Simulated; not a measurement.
# MgZnO$_{2}$ (R-3m) at 2 levels of theory

One geometry, relaxed with PBE; plane waves with PAW potentials, scalar-relativistic. No spin polarisation. Gaps are the least over mesh and band path; pressure is positive in compression.

```yaml
crystal:
  lattice:
    - [1.52084, 0.87805, 4.93501]
    - [-1.52084, 0.87805, 4.93501]
    - [0.00000, -1.75611, 4.93501]
  atoms:
    - { symbol: Mg, position: [0.00000, 0.00000, 0.00000] }
    - { symbol: Zn, position: [0.50000, 0.50000, 0.50000] }
    - { symbol: O, position: [0.25257, 0.25257, 0.25257] }
    - { symbol: O, position: [0.74743, 0.74743, 0.74743] }
```

```
level  cutoff (eV)    k mesh  gap (eV)  pressure (GPa)
  PBE          420  12×12×12      2.42             0.0
```

Q: What comes out on the same cell with r2SCAN?

A:
| level | cutoff (eV) | k mesh | gap (eV) | pressure (GPa) |
| --- | --- | --- | --- | --- |
| r2SCAN | 500 | 12×12×12 | 3.11 | -6.5 |

Another cell of MgZnO2 relaxed alike, in P3m1, lies 45 meV/atom lower, so this cell isn't the stable form at this level.

It was relaxed from a Materials Project cell.

Wall times with 4 atoms in the input, where recorded: PBE cell relaxation (2 runs), 34 to 45 s each; PBE single point, 46 s; r2SCAN single point, 86 s. They ran on one thread of Arm Neoverse V2. Each time covers all that its run computed. The hosts were shared with other jobs. The program was a development build.
